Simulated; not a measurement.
**TiNi (P2_1/m): local probes and further properties**

Aim: for TiNi (P2_1/m) in the cell below, make these runs: field gradients and densities at the nuclei; the cell as listed in the source, atoms relaxed.

Computed with an electronic-structure code (DFT PBE, scalar-relativistic, plane waves, PAW, unless a step's input says otherwise).

## (1) The starting structure

It takes space group P2_1/m (No. 11, monoclinic). Conventional cell: a = 2.938 Å, b = 4.023 Å, c = 4.801 Å, α = 90.00°, β = 102.90°, γ = 90.00°. Ti (site symmetry m) has 7 Ni at 2.53 to 2.62 Å as nearest neighbours. Ni (site symmetry m) has 7 Ti at 2.53 to 2.62 Å and 2 Ni at 2.57 Å as nearest neighbours.

Structure file:

```xyz
4
Lattice="2.9356 0.0000 -0.1298 0.0000 4.0235 0.0000 -0.8642 0.0000 4.7229" Properties=species:S:1:pos:R:3 pbc="T T T"
Ti    0.5055    3.0176    3.3303
Ti    1.5658    1.0059    1.2628
Ni    2.0222    1.0059    3.7946
Ni    0.0491    3.0176    0.7986
```

This cell comes from an earlier session at PBE: 13.833 Å³/atom at 0.01 GPa, on a 14×10×8 mesh.

## (2) Field gradients and densities at the nuclei

Input file input.yaml:

```yaml
crystal:
  lattice:
    - [2.935610939, 0.0, -0.1297964682]
    - [0.0, 4.0234773565, 0.0]
    - [-0.8642465284, 0.0, 4.7229343943]
  atoms:
    - { symbol: Ti, position: [0.3828931133, 0.75, 0.7156549387] }
    - { symbol: Ti, position: [0.6171068867, 0.25, 0.2843450613] }
    - { symbol: Ni, position: [0.9329472507, 0.25, 0.8290774572] }
    - { symbol: Ni, position: [0.0670527493, 0.75, 0.1709225428] }
basis:
  ecutwfc: 420
  ecutrho_ratio: 4
kpoints:
  mp_grid: { grid: [14, 10, 8] }
hamiltonian:
  xc: pbe
  pseudopotentials: { kind: paw, frozen_core: stored }
scf:
  occupations: { method: gaussian, width: 0.05 }
output:
  forces: true
  stress: true
  eigenvalues: true
  efg:
    contact_densities: true
    quadrupole_moments_barn: { Ni: 0.162, Ti: 0.247 }
```

On the command line:

```bash
> dft run input.yaml --threads 1 --pin off --max-ram 2560MiB --backend cpu --events-out ev --progress --plain --runs-dir out
```

What it wrote (excerpt; [...] marks lines left out):

```text
Warning: RAYON_NUM_THREADS=1 ignored (pool sized by the plan → 1); use --threads N
[...]
Pseudopotentials: kind: paw
Pseudopotential: Ti, paw, valence charge 12, recommended cutoff 420 eV (normal), Ti.paw
Pseudopotential: Ni, paw, valence charge 18, recommended cutoff 420 eV (normal), Ni.paw
Functional definition: PBE
[...]
Crystal: 4 atoms, lattice volume = 55.333 Å³
Basis set: ecut = 420 eV, 1075 PW (Γ), exchange–correlation on 40×54×72 points (8 copies of the dense FFT grid, shifted against one another)
Bands: 36, of which v1, the nominal top of the filled ones, is band 30 counted from 1 (29 counted from 0)
Symmetry: 4 space group operations
Space group: P21/m (ITA 11), of the structure as read, at distance tolerance 3.8e-5 Å
k-points: 348 of 1120
[...]
SCF iter   1: F=—  HF=-16680.410779 eV  |F-HF|=—  |Δ(HF+E_count)|=         —  Δρ=6.59e-3  dr2=1.62e-2  ethr=1.77e-3  ⟨swp⟩=3.5  Hψ=38055  notcnv=0
[...]
SCF iter   7: F=-16680.406557 eV  HF=-16680.406557 eV  |F-HF|=4.48e-8  |Δ(HF+E_count)|=   1.15e-8  Δρ=1.06e-5  dr2=4.03e-8  ethr=1.67e-10  ⟨swp⟩=6.6  Hψ=52588  notcnv=0
[...]
SCF converged after 7 iterations
Free energy (F): -16680.406557 eV
[...]
E sigma→0 (E₀):  -16680.405152 eV
Entropy (-TS):   -0.002810 eV (-0.702 meV/atom)
Fermi energy:    15.686281 eV
[...]
--- Forces (eV/Å), atoms counted from 1 ---
  atom   1  Ti    -0.00007330    -0.00000000     0.00116264
  atom   2  Ti     0.00007330     0.00000000    -0.00116264
  atom   3  Ni    -0.00040390    -0.00000000     0.00074155
  atom   4  Ni     0.00040390     0.00000000    -0.00074155
[...]
--- Stress (GPa, compression-positive) ---
       -0.008145      -0.000000      -0.008717
       -0.000000       0.002827      -0.000000
       -0.008720      -0.000000       0.027412
  P = ⅓ Tr σ = 0.0074 GPa (0.074 kbar)
--- PAW observables at the nuclei: V_zz in 10²¹ V/m², potentials from the cell's mean, atoms counted from 1 ---
  atom   1  Ti V_zz =    +1.195857   η = 0.8400   by run symmetry: allowed   C_q = +7.1422 MHz
            electrostatic potential = -2533.136342 V   contact ρ = 56790.238374 e/Å³
  atom   2  Ti V_zz =    +1.195857   η = 0.8400   by run symmetry: allowed   C_q = +7.1422 MHz
            electrostatic potential = -2533.136342 V   contact ρ = 56790.238374 e/Å³
  atom   3  Ni V_zz =    +2.746836   η = 0.3803   by run symmetry: allowed   C_q = +10.7597 MHz
            electrostatic potential = -3573.359316 V   contact ρ = 130419.920889 e/Å³
  atom   4  Ni V_zz =    +2.746836   η = 0.3803   by run symmetry: allowed   C_q = +10.7597 MHz
            electrostatic potential = -3573.359316 V   contact ρ = 130419.920889 e/Å³
--- Band table (eV; the first three rows and the last of 348) ---
[...]
```

It took 64 s on 1 thread of Arm Neoverse N1, shared host; peak memory 0.72 GiB.

Result: volume 13.833 Å³/atom, pressure 0.01 GPa, no gap.

```tsv
site	Vzz (10²¹ V/m²)	η	isotope	CQ (MHz)
Ti1	1.196	0.84	49Ti	7.14
Ti2	1.196	0.84	49Ti	7.14
Ni3	2.747	0.38	61Ni	10.76
Ni4	2.747	0.38	61Ni	10.76
```

## (3) The cell as listed in the source

input.yaml: that of step 2 with these lines changed.

```diff
@@ -2,5 +2,5 @@
   lattice:
-    - [2.935610939, 0.0, -0.1297964682]
-    - [0.0, 4.0234773565, 0.0]
-    - [-0.8642465284, 0.0, 4.7229343943]
+    - [2.8837, 0.0, 0.0]
+    - [0.0, 4.1062, 0.0]
+    - [-0.6445746915, 0.0, 4.6226773873]
   atoms:
@@ -24,2 +24,3 @@
   eigenvalues: true
+  populations: true
   efg:
@@ -27 +28,4 @@
     quadrupole_moments_barn: { Ni: 0.162, Ti: 0.247 }
+relax:
+  f_tol: 0.01
+  max_steps: 40
```

On the command line:

```bash
> dft run input.yaml --threads 1 --pin off --max-ram 2560MiB --backend cpu --events-out ev --progress --plain --runs-dir out
```

What it wrote:

```text
Warning: output.stress: scf.convergence.dr2_threshold = 1e-7 eV (the SCF's general default) is looser than the 4e-10 eV advised for a printed stress (1e-10 eV for each atom of the cell: 4). What an SCF threshold leaves in a stress goes as its square root, and in the free energy as the threshold itself, and one threshold admits the most on a small cell: of the crystals measured, under no hybrid functional and no lock of the moments, on runs that ended without the residual-converged pass, on stresses that held no estimate of that error, the worst erred by over 100 MPa in a component at 1e-7 eV an atom and by under 5 at 1e-10. Every solve of this run answers to scf.convergence.dr2_threshold, and the tensor of one is reported: a single SCF on the reported geometry and on this run's grids (its basis.xc_grid and basis.ecutrho_ratio typed), with scf.convergence.dr2_threshold at 4e-10 eV or tighter, prints it and tightens no other solve. Else set scf.convergence.dr2_threshold to 4e-10 eV or tighter. The threshold is an SCF's pass mark: one that does not reach it within its budget of iterations ends unconverged, or closes short of it on a stop that the run arms, and scf.convergence.dr2_threshold's page says what that costs each kind of run
Warning: RAYON_NUM_THREADS=1 ignored (pool sized by the plan → 1); use --threads N
Engine: dft, aarch64-unknown-linux-gnu
[... 4 set-up lines as earlier in the session ...]
  parameter kappa = 0.804
  parameter beta = 0.06672455060314922
  exchange = pbe_x(kappa = kappa, mu = beta*pi^2/3)
  correlation = pbe_c(beta = beta)
Crystal: 4 atoms, lattice volume = 54.737 Å³
Basis set: ecut = 420 eV, 1059 PW (Γ), exchange–correlation on 40×60×64 points (8 copies of the dense FFT grid, shifted against one another)
Bands: 36, of which v1, the nominal top of the filled ones, is band 30 counted from 1 (29 counted from 0)
[... 2 set-up lines as earlier in the session ...]
k-points: 348 of 1120
Non-local potential: Ti, projectors of the file, l = 0: 3, l = 1: 2, l = 2: 3, l = 3: 1
Non-local potential: Ni, projectors of the file, l = 0: 3, l = 1: 2, l = 2: 3, l = 3: 1
PAW form: soft (Blöchl's): semilocal exchange-correlation on the pseudo side does not see the compensation charge
PAW one-centre angular grid: Ti, 590 points (default); XC on 64 Gauss nodes
PAW one-centre angular grid: Ni, 590 points (default); XC on 64 Gauss nodes
Initial density: superposition of atomic densities (neutral atoms: chi_scale 0, normalization atom), corrected by the library's trained network
Initial wavefunctions: pseudopotential atomic-orbital guess
Functional: x = pbe(κ = 0.804, μ = 0.2195149727645171), c = pbe(β = 0.06672455060314922)
SCF iter   1: F=—  HF=-16680.338982 eV  |F-HF|=—  |Δ(HF+E_count)|=         —  Δρ=6.85e-3  dr2=2.41e-2  ethr=1.77e-3  ⟨swp⟩=3.5  Hψ=38001  notcnv=0
preconditioner: auto → Kerker (q_TF=auto, 2.770 Å⁻¹)  [metal: Δε(μ)=0.006 eV  Ē_g=3.742 eV  σ=0.050 eV  W_gap=0.07  n_scr=20 (ndim 8)  ℏωp=26.6 eV  f_vac=0.000  D(μ)=2.44/eV (n_scr^D=20)]
SCF iter   2: F=—  HF=-16680.336235 eV  |F-HF|=—  |Δ(HF+E_count)|=   2.75e-3  Δρ=3.68e-3  dr2=8.41e-3  ethr=4.02e-5  ⟨swp⟩=1.6  Hψ=15906  notcnv=0  defer=1
SCF iter   3: F=—  HF=-16680.335142 eV  |F-HF|=—  |Δ(HF+E_count)|=   1.09e-3  Δρ=7.31e-4  dr2=4.54e-4  ethr=1.40e-5  ⟨swp⟩=2.2  Hψ=17476  notcnv=0  defer=1
SCF iter   4: F=—  HF=-16680.335148 eV  |F-HF|=—  |Δ(HF+E_count)|=   6.02e-6  Δρ=3.92e-4  dr2=5.11e-5  ethr=7.57e-7  ⟨swp⟩=2.0  Hψ=18405  notcnv=0  defer=1
SCF iter   5: F=—  HF=-16680.335141 eV  |F-HF|=—  |Δ(HF+E_count)|=   7.25e-6  Δρ=9.45e-5  dr2=5.21e-6  ethr=8.52e-8  ⟨swp⟩=2.0  Hψ=17776  notcnv=0  defer=2
SCF iter   6: F=-16680.335140 eV  HF=-16680.335141 eV  |F-HF|=2.69e-7  |Δ(HF+E_count)|=   5.41e-7  Δρ=3.56e-5  dr2=4.91e-7  ethr=4.17e-9  ⟨swp⟩=7.1  Hψ=52950  notcnv=0
SCF 1 converged in 6 iterations: F = -16680.335140 eV  dr2 = 4.91e-7
relax step   1: F+E_penalty+E_count = -16680.33514028 eV  Δ(F+E_penalty+E_count) = +0.000e0 eV  max|allowed force component| = 3.683e-1 eV/Å  Δτ_max = 0.0000 Å  (6 SCF iters, dr2 threshold 2.50e-6 eV, accepted)
Initial density: handed on by an earlier stage of this run
Initial wavefunctions: those handed on with the density
iter 1 solved again at ethr=4.36e-6 eV; its pass at ethr=3.10e-3 eV (dr2=2.62e-3 eV) is discarded
SCF iter   1: F=—  HF=-16680.370145 eV  |F-HF|=—  |Δ(HF+E_count)|=         —  Δρ=4.28e-3  dr2=2.85e-3  ethr=4.36e-6  ⟨swp⟩=2.0  Hψ=43309  notcnv=0  defer=437
preconditioner: auto → Kerker (q_TF=auto, 2.770 Å⁻¹)  [metal: Δε(μ)=0.001 eV  Ē_g=3.701 eV  σ=0.050 eV  W_gap=0.01  n_scr=20 (ndim 8)  ℏωp=26.6 eV  f_vac=0.000  D(μ)=2.62/eV (n_scr^D=24)]
SCF iter   2: F=—  HF=-16680.370269 eV  |F-HF|=—  |Δ(HF+E_count)|=   1.25e-4  Δρ=2.34e-3  dr2=9.56e-4  ethr=4.36e-6  ⟨swp⟩=1.0  Hψ=12063  notcnv=0  defer=437
SCF iter   3: F=—  HF=-16680.370395 eV  |F-HF|=—  |Δ(HF+E_count)|=   1.26e-4  Δρ=4.54e-4  dr2=8.84e-5  ethr=1.59e-6  ⟨swp⟩=2.7  Hψ=19690  notcnv=0  defer=437
SCF iter   4: F=—  HF=-16680.370389 eV  |F-HF|=—  |Δ(HF+E_count)|=   5.87e-6  Δρ=1.70e-4  dr2=1.04e-5  ethr=1.47e-7  ⟨swp⟩=2.0  Hψ=16301  notcnv=0  defer=437
iter 5 did not close the SCF: its close was put off for the readings that it lacked (scf_convergence_deferred on its scf_iter line)
SCF iter   5: F=-16680.370388 eV  HF=-16680.370388 eV  |F-HF|=2.46e-7  |Δ(HF+E_count)|=   9.57e-7  Δρ=3.80e-5  dr2=6.75e-7  ethr=1.73e-8  ⟨swp⟩=2.1  Hψ=16661  notcnv=0  defer=437
SCF iter   6: F=-16680.370388 eV  HF=-16680.370388 eV  |F-HF|=9.48e-9  |Δ(HF+E_count)|=   8.81e-8  Δρ=7.84e-6  dr2=2.95e-8  ethr=1.12e-9  ⟨swp⟩=6.6  Hψ=42918  notcnv=0
SCF 2 converged in 6 iterations: F = -16680.370388 eV  dr2 = 2.95e-8
relax step   2: F+E_penalty+E_count = -16680.37038795 eV  Δ(F+E_penalty+E_count) = -3.525e-2 eV  max|allowed force component| = 1.832e-1 eV/Å  Δτ_max = 0.0387 Å  (6 SCF iters, dr2 threshold 8.48e-6 eV, accepted)
SCF iter   1: F=—  HF=-16680.386440 eV  |F-HF|=—  |Δ(HF+E_count)|=         —  Δρ=6.25e-3  dr2=1.20e-2  ethr=8.61e-5  ⟨swp⟩=5.8  Hψ=40711  notcnv=0  defer=311
preconditioner: auto → Kerker (q_TF=auto, 2.770 Å⁻¹)  [metal: Δε(μ)=0.004 eV  Ē_g=3.702 eV  σ=0.050 eV  W_gap=0.04  n_scr=20 (ndim 8)  ℏωp=26.6 eV  f_vac=0.000  D(μ)=2.55/eV (n_scr^D=24)]
SCF iter   2: F=—  HF=-16680.386086 eV  |F-HF|=—  |Δ(HF+E_count)|=   3.55e-4  Δρ=3.32e-3  dr2=3.73e-3  ethr=2.00e-5  ⟨swp⟩=1.1  Hψ=15330  notcnv=0  defer=308
SCF iter   3: F=—  HF=-16680.385960 eV  |F-HF|=—  |Δ(HF+E_count)|=   1.26e-4  Δρ=5.70e-4  dr2=1.92e-4  ethr=6.22e-6  ⟨swp⟩=2.3  Hψ=17744  notcnv=0  defer=308
SCF iter   4: F=—  HF=-16680.385980 eV  |F-HF|=—  |Δ(HF+E_count)|=   1.98e-5  Δρ=3.42e-4  dr2=3.99e-5  ethr=3.21e-7  ⟨swp⟩=2.0  Hψ=16691  notcnv=0  defer=308
iter 5 did not close the SCF: its close was put off for the readings that it lacked (scf_convergence_deferred on its scf_iter line)
SCF iter   5: F=-16680.385974 eV  HF=-16680.385975 eV  |F-HF|=5.94e-7  |Δ(HF+E_count)|=   5.21e-6  Δρ=5.47e-5  dr2=1.34e-6  ethr=6.65e-8  ⟨swp⟩=2.0  Hψ=16240  notcnv=0  defer=308
SCF iter   6: F=-16680.385975 eV  HF=-16680.385975 eV  |F-HF|=4.93e-8  |Δ(HF+E_count)|=   1.82e-7  Δρ=1.37e-5  dr2=1.14e-7  ethr=2.24e-9  ⟨swp⟩=6.6  Hψ=50571  notcnv=0
SCF 3 converged in 6 iterations: F = -16680.385975 eV  dr2 = 1.14e-7
relax step   3: F+E_penalty+E_count = -16680.38597460 eV  Δ(F+E_penalty+E_count) = -1.559e-2 eV  max|allowed force component| = 5.917e-2 eV/Å  Δτ_max = 0.0492 Å  (6 SCF iters, dr2 threshold 2.10e-6 eV, accepted)
SCF iter   1: F=—  HF=-16680.386668 eV  |F-HF|=—  |Δ(HF+E_count)|=         —  Δρ=1.67e-3  dr2=2.75e-3  ethr=3.25e-6  ⟨swp⟩=2.2  Hψ=24660  notcnv=0  defer=401
preconditioner: auto → Kerker (q_TF=auto, 2.770 Å⁻¹)  [metal: Δε(μ)=0.009 eV  Ē_g=3.676 eV  σ=0.050 eV  W_gap=0.10  n_scr=20 (ndim 8)  ℏωp=26.6 eV  f_vac=0.000  D(μ)=2.68/eV (n_scr^D=24)]
SCF iter   2: F=—  HF=-16680.386419 eV  |F-HF|=—  |Δ(HF+E_count)|=   2.49e-4  Δρ=8.25e-4  dr2=9.82e-4  ethr=3.25e-6  ⟨swp⟩=1.0  Hψ=15315  notcnv=0  defer=395
SCF iter   3: F=—  HF=-16680.386240 eV  |F-HF|=—  |Δ(HF+E_count)|=   1.79e-4  Δρ=2.59e-4  dr2=5.75e-5  ethr=1.64e-6  ⟨swp⟩=2.0  Hψ=16515  notcnv=0  defer=395
SCF iter   4: F=—  HF=-16680.386271 eV  |F-HF|=—  |Δ(HF+E_count)|=   3.11e-5  Δρ=1.44e-4  dr2=8.14e-6  ethr=9.58e-8  ⟨swp⟩=2.0  Hψ=16862  notcnv=0  defer=395
iter 5 did not close the SCF: its close was put off for the readings that it lacked (scf_convergence_deferred on its scf_iter line)
SCF iter   5: F=-16680.386270 eV  HF=-16680.386270 eV  |F-HF|=2.28e-7  |Δ(HF+E_count)|=   9.80e-7  Δρ=2.13e-5  dr2=3.49e-7  ethr=1.36e-8  ⟨swp⟩=2.3  Hψ=15290  notcnv=0  defer=395
SCF iter   6: F=-16680.386270 eV  HF=-16680.386270 eV  |F-HF|=1.57e-8  |Δ(HF+E_count)|=   7.10e-8  Δρ=7.86e-6  dr2=3.66e-8  ethr=5.82e-10  ⟨swp⟩=6.8  Hψ=50952  notcnv=0
SCF 4 converged in 6 iterations: F = -16680.386270 eV  dr2 = 3.66e-8
relax step   4: F+E_penalty+E_count = -16680.38626979 eV  Δ(F+E_penalty+E_count) = -2.952e-4 eV  max|allowed force component| = 2.665e-2 eV/Å  Δτ_max = 0.0083 Å  (6 SCF iters, dr2 threshold 3.65e-7 eV, accepted)
SCF iter   1: F=—  HF=-16680.386336 eV  |F-HF|=—  |Δ(HF+E_count)|=         —  Δρ=5.12e-4  dr2=1.80e-4  ethr=6.97e-6  ⟨swp⟩=2.0  Hψ=23467  notcnv=0  defer=29
preconditioner: auto → Kerker (q_TF=auto, 2.770 Å⁻¹)  [metal: Δε(μ)=0.008 eV  Ē_g=3.686 eV  σ=0.050 eV  W_gap=0.09  n_scr=20 (ndim 8)  ℏωp=26.6 eV  f_vac=0.000  D(μ)=2.64/eV (n_scr^D=24)]
SCF iter   2: F=—  HF=-16680.386322 eV  |F-HF|=—  |Δ(HF+E_count)|=   1.38e-5  Δρ=2.29e-4  dr2=5.08e-5  ethr=2.99e-7  ⟨swp⟩=1.0  Hψ=15312  notcnv=0  defer=30
SCF iter   3: F=—  HF=-16680.386358 eV  |F-HF|=—  |Δ(HF+E_count)|=   3.58e-5  Δρ=8.60e-5  dr2=5.08e-6  ethr=8.47e-8  ⟨swp⟩=2.2  Hψ=16662  notcnv=0  defer=30
SCF iter   4: F=—  HF=-16680.386357 eV  |F-HF|=—  |Δ(HF+E_count)|=   7.24e-7  Δρ=3.19e-5  dr2=4.30e-7  ethr=8.46e-9  ⟨swp⟩=2.0  Hψ=16445  notcnv=0  defer=30
iter 5 did not close the SCF: its close was put off for the readings that it lacked (scf_convergence_deferred on its scf_iter line)
SCF iter   5: F=-16680.386357 eV  HF=-16680.386357 eV  |F-HF|=1.62e-8  |Δ(HF+E_count)|=   5.71e-8  Δρ=5.02e-6  dr2=2.25e-8  ethr=7.17e-10  ⟨swp⟩=2.1  Hψ=15348  notcnv=0  defer=30
SCF iter   6: F=-16680.386357 eV  HF=-16680.386357 eV  |F-HF|=1.39e-9  |Δ(HF+E_count)|=   4.79e-9  Δρ=1.85e-6  dr2=2.50e-9  ethr=3.75e-11  ⟨swp⟩=4.8  Hψ=41223  notcnv=0
SCF 5 converged in 6 iterations: F = -16680.386357 eV  dr2 = 2.50e-9
relax step   5: F+E_penalty+E_count = -16680.38635743 eV  Δ(F+E_penalty+E_count) = -8.764e-5 eV  max|allowed force component| = 2.860e-3 eV/Å  Δτ_max = 0.0028 Å  (6 SCF iters, accepted)
SCF converged after 6 iterations
Free energy (F): -16680.386357 eV
Harris-Foulkes:  -16680.386357 eV  (|F-HF|=1.39e-9)
Internal energy: -16680.383054 eV  (E = F + TS)
E sigma→0 (E₀):  -16680.384706 eV
Entropy (-TS):   -0.003304 eV (-0.826 meV/atom)
Fermi energy:    15.879692 eV
--- Per-component energies (eV) ---
  E_band       = -924.919195
  E_kinetic    = 1111.625068
  E_local      = -9483.081264  (includes V_loc(G=0)·N_el)
  E_nonlocal   = 1278.928098
  E_hartree    = 4008.741251
  E_xc         = -366.762683
  E_vxc        = -465.540512  (∫ρ·V_xc dr)
  E_paw        = -5349.889934  (= ΣΔE_a)
  E_vpaw       = -1384.331158  (= ΣTr[D̂ρ^β])
  E_aug_tail   = 0.001238  (compensation charges beyond the density's cutoff)
  E_ewald      = -7879.944828
  E_smearing   = -0.003304  (= −TS)
  E_closure    = 0.000000  (closes the sum)
  Σ components = -16680.386357   (vs F -16680.386357, Δ=0.00e0)
--- Forces (eV/Å), atoms counted from 1 ---
  atom   1  Ti     0.00091460     0.00000000     0.00086148
  atom   2  Ti    -0.00091460     0.00000000    -0.00086148
  atom   3  Ni    -0.00030694     0.00000000     0.00286037
  atom   4  Ni     0.00030694     0.00000000    -0.00286037
  max |Σ_I F_I| component: 4.34e-19 eV/Å
--- Stress (GPa, compression-positive) ---
        1.815664       0.000000      -0.779918
        0.000000      -0.552907       0.000000
       -0.779919       0.000000       0.823161
  P = ⅓ Tr σ = 0.6953 GPa (6.953 kbar)
--- PAW observables at the nuclei: V_zz in 10²¹ V/m², potentials from the cell's mean, atoms counted from 1 ---
  atom   1  Ti V_zz =    +1.067812   η = 0.8738   by run symmetry: allowed   C_q = +6.3774 MHz
            electrostatic potential = -2533.359578 V   contact ρ = 56790.402649 e/Å³
  atom   2  Ti V_zz =    +1.067812   η = 0.8738   by run symmetry: allowed   C_q = +6.3774 MHz
            electrostatic potential = -2533.359578 V   contact ρ = 56790.402649 e/Å³
  atom   3  Ni V_zz =    +1.830245   η = 0.5459   by run symmetry: allowed   C_q = +7.1693 MHz
            electrostatic potential = -3573.592156 V   contact ρ = 130418.761293 e/Å³
  atom   4  Ni V_zz =    +1.830245   η = 0.5459   by run symmetry: allowed   C_q = +7.1693 MHz
            electrostatic potential = -3573.592156 V   contact ρ = 130418.761293 e/Å³
--- Band table (eV; the first three rows and the last of 348) ---
  k-point 0: bands = ["-87.6375", "-87.6314", "-48.0950", "-48.0535", "-48.0286", "-48.0062", "-47.9660", "-47.9603", "-41.1829", "-41.1404", "-17.5117", "-17.4809", "-17.3475", "-17.3010", "-17.2431", "-17.2393", "8.2389", "11.7778", "12.1309", "12.2384", "12.3524", "13.4238", "13.7311", "13.7792", "14.0104", "14.2486", "14.3511", "14.4783", "15.4620", "16.0723", "16.1812", "16.2479", "17.0850", "17.9765", "18.0163", "18.2281"]
  k-point 1: bands = ["-87.6375", "-87.6314", "-48.0950", "-48.0536", "-48.0285", "-48.0064", "-47.9660", "-47.9603", "-41.1817", "-41.1413", "-17.5079", "-17.4758", "-17.3514", "-17.3077", "-17.2449", "-17.2379", "8.3628", "11.7818", "12.0844", "12.2919", "12.3504", "13.4216", "13.6562", "13.8040", "14.0103", "14.2048", "14.2801", "14.4361", "15.3847", "16.0568", "16.1906", "16.2319", "16.8427", "17.9613", "18.0635", "18.3193"]
  k-point 2: bands = ["-87.6375", "-87.6314", "-48.0949", "-48.0537", "-48.0284", "-48.0067", "-47.9660", "-47.9603", "-41.1786", "-41.1438", "-17.4979", "-17.4613", "-17.3617", "-17.3263", "-17.2468", "-17.2365", "8.7218", "11.5328", "12.1386", "12.3587", "12.4429", "13.4159", "13.4554", "13.8188", "14.0073", "14.0797", "14.1609", "14.3392", "15.2649", "16.0414", "16.1659", "16.2164", "16.5537", "17.8452", "17.9664", "18.1507"]
  k-point 347: bands = ["-87.6331", "-87.6331", "-48.0782", "-48.0782", "-48.0110", "-48.0110", "-47.9834", "-47.9834", "-41.1162", "-41.1162", "-17.6298", "-17.6298", "-17.4579", "-17.4579", "-17.2762", "-17.2762", "11.7257", "11.7257", "12.1825", "12.1825", "13.1847", "13.1847", "13.3199", "13.3199", "14.4187", "14.4187", "15.2312", "15.2312", "16.0552", "16.0552", "16.3173", "16.3173", "16.6389", "16.6389", "18.1676", "18.1676"]
--- Relaxed structure (5 steps of the walk, 5 accepted, 0 SCFs on fresh bases) ---
  F+E_penalty+E_count = -16680.38635743 eV   max|allowed force component| = 2.860e-3 eV/Å
  atoms:
    - { symbol: Ti, position: [0.4132681756194215, 0.7499999999999999, 0.7166466727544858] }
    - { symbol: Ti, position: [0.5867318243805785, 0.25, 0.2833533272455142] }
    - { symbol: Ni, position: [0.9570288519486371, 0.25, 0.8265969007380269] }
    - { symbol: Ni, position: [0.04297114805136277, 0.7499999999999999, 0.17340309926197298] }
--- Löwdin populations: 4 sites ---
  site symbol       q [e]
     0     Ti     11.8543
     1     Ti     11.8543
     2     Ni     17.7856
     3     Ni     17.7856
  spilling = 0.012003 (of n_electrons = 60.000000)
```

It took 5.2 min on 1 thread of Arm Neoverse N1, shared host; peak memory 0.74 GiB.

The steps of the relaxation:

```tsv
step	energy from step 1 (meV/atom)	largest force component (eV/Å)
1	0.0	0.368
2	-8.8	0.183
3	-12.7	0.059
4	-12.8	0.027
5	-12.8	0.003
```

Step 1 is the start. The run keeps the 4 symmetry operations that it found, so it can't reach a distortion that breaks them.

In short: volume 13.684 Å³/atom, pressure 0.70 GPa, metallic.

```tsv
site	Vzz (10²¹ V/m²)	η	isotope	CQ (MHz)
Ti1	1.068	0.87	49Ti	6.38
Ti2	1.068	0.87	49Ti	6.38
Ni3	1.830	0.55	61Ni	7.17
Ni4	1.830	0.55	61Ni	7.17
```

## (4) What came out

| quantity | value |
| --- | --- |
| largest field gradient | 2.75 × 10²¹ V/m² at Ni3 |
| largest field gradient (listed cell) | 1.83 × 10²¹ V/m² at Ni3 |
| pressure at the listed cell | 0.7 GPa |

At the listed cell this level shows 0.7 GPa: it wants a larger volume, 13.83 against 13.68 Å³/atom. Spin polarisation wasn't allowed in this run.
